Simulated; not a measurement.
Input, command and steps of a relaxation.

```yaml
crystal:
  lattice:
    - [3.6277561095, 0.0, 0.0]
    - [-1.8138780547, 3.1417289496, 0.0]
    - [0.0, 0.0, 6.3295846644]
  atoms:
    - { symbol: Pt, position: [0.3333333333, 0.6666666667, 0.0069142659] }
    - { symbol: Se, position: [0.0, 0.0, 0.7949152376] }
    - { symbol: S, position: [0.6666666667, 0.3333333333, 0.1981704965] }
basis:
  ecutwfc: 420
kpoints:
  mp_grid: { grid: [9, 9, 4] }
hamiltonian:
  xc: pbe
scf:
  occupations: { method: gaussian, width: 0.02 }
output:
  forces: true
  stress: true
  eigenvalues: true
relax:
  adjacent_minimum: "off"
  f_tol: 0.008
  max_steps: 40
  cell: { stress_tol: 0.015, fix: [a, b, gamma] }
```

```bash
dft run input.yaml --threads 1 --pin off --max-ram 1331MiB --backend cpu --events-out ev --progress --plain --runs-dir out
```

The calculation used DFT PBE, scalar-relativistic, plane waves, PAW.

Of 8 frames 7 are shown, positions in Å and forces in eV/Å; the SCF threshold varies from step to step. Steps run on the plane waves of an earlier cell, with a Pulay correction in the pressure. The basis is chosen afresh for the last frame, the zero of the energies, and at times for earlier ones too; energy and pressure step there, also at an unchanged geometry.

```xyz
3
Lattice="3.6278 0.0000 0.0000 -1.8139 3.1417 0.0000 0.0000 0.0000 6.3296" Properties=species:S:1:pos:R:3:forces:R:3 pbc="T T T" step=1 free_energy_over_end_meV_per_atom=0.72 pressure_GPa=1.85
Pt    0.0000    2.0945    0.0438    0.0000    0.0000    0.0355
Se    0.0000    0.0000    5.0315    0.0000    0.0000   -0.1741
S     1.8139    1.0472    1.2543    0.0000    0.0000    0.1387
3
Lattice="3.6278 0.0000 0.0000 -1.8139 3.1417 0.0000 0.0000 0.0000 6.3366" Properties=species:S:1:pos:R:3:forces:R:3 pbc="T T T" step=2 free_energy_over_end_meV_per_atom=0.30 pressure_GPa=0.60
Pt    0.0000    2.0945    0.0466    0.0000    0.0000   -0.0444
Se    0.0000    0.0000    5.0162    0.0000    0.0000    0.1156
S     1.8139    1.0472    1.2738    0.0000    0.0000   -0.0713
3
Lattice="3.6278 0.0000 0.0000 -1.8139 3.1417 0.0000 0.0000 0.0000 6.3389" Properties=species:S:1:pos:R:3:forces:R:3 pbc="T T T" step=3 free_energy_over_end_meV_per_atom=0.04 pressure_GPa=1.06
Pt    0.0000    2.0945    0.0452    0.0000    0.0000   -0.0052
Se    0.0000    0.0000    5.0270    0.0000    0.0000    0.0036
S     1.8139    1.0472    1.2667    0.0000    0.0000    0.0016
3
Lattice="3.6278 0.0000 0.0000 -1.8139 3.1417 0.0000 0.0000 0.0000 6.3463" Properties=species:S:1:pos:R:3:forces:R:3 pbc="T T T" step=4 free_energy_over_end_meV_per_atom=0.04 pressure_GPa=1.05
Pt    0.0000    2.0945    0.0451    0.0000    0.0000   -0.0031
Se    0.0000    0.0000    5.0345    0.0000    0.0000    0.0030
S     1.8139    1.0472    1.2668    0.0000    0.0000    0.0002
3
Lattice="3.6278 0.0000 0.0000 -1.8139 3.1417 0.0000 0.0000 0.0000 6.3773" Properties=species:S:1:pos:R:3:forces:R:3 pbc="T T T" step=5 free_energy_over_end_meV_per_atom=0.04 pressure_GPa=1.04
Pt    0.0000    2.0945    0.0450    0.0000    0.0000   -0.0007
Se    0.0000    0.0000    5.0655    0.0000    0.0000    0.0009
S     1.8139    1.0472    1.2668    0.0000    0.0000   -0.0001
3
Lattice="3.6278 0.0000 0.0000 -1.8139 3.1417 0.0000 0.0000 0.0000 6.4235" Properties=species:S:1:pos:R:3:forces:R:3 pbc="T T T" step=6 free_energy_over_end_meV_per_atom=0.05 pressure_GPa=1.02
Pt    0.0000    2.0945    0.0449    0.0000    0.0000    0.0010
Se    0.0000    0.0000    5.1118    0.0000    0.0000   -0.0016
S     1.8139    1.0472    1.2668    0.0000    0.0000    0.0006
3
Lattice="3.6278 0.0000 0.0000 -1.8139 3.1417 0.0000 0.0000 0.0000 6.4278" Properties=species:S:1:pos:R:3:forces:R:3 pbc="T T T" step=8 free_energy_over_end_meV_per_atom=0.00 pressure_GPa=1.01
Pt    0.0000    2.0945    0.0449    0.0000    0.0000    0.0002
Se    0.0000    0.0000    5.1160    0.0000    0.0000   -0.0001
S     1.8139    1.0472    1.2669    0.0000    0.0000   -0.0001
```

Spin–orbit coupling is left out, which can shift energies with elements as heavy as these. The cell holds layers, and where no dispersion correction was added their binding is poorly described.

The PBE cell relaxation behind this (3 atoms in its input) needed 2.1 min of wall time on one thread (processor not recorded). The program was a development build.
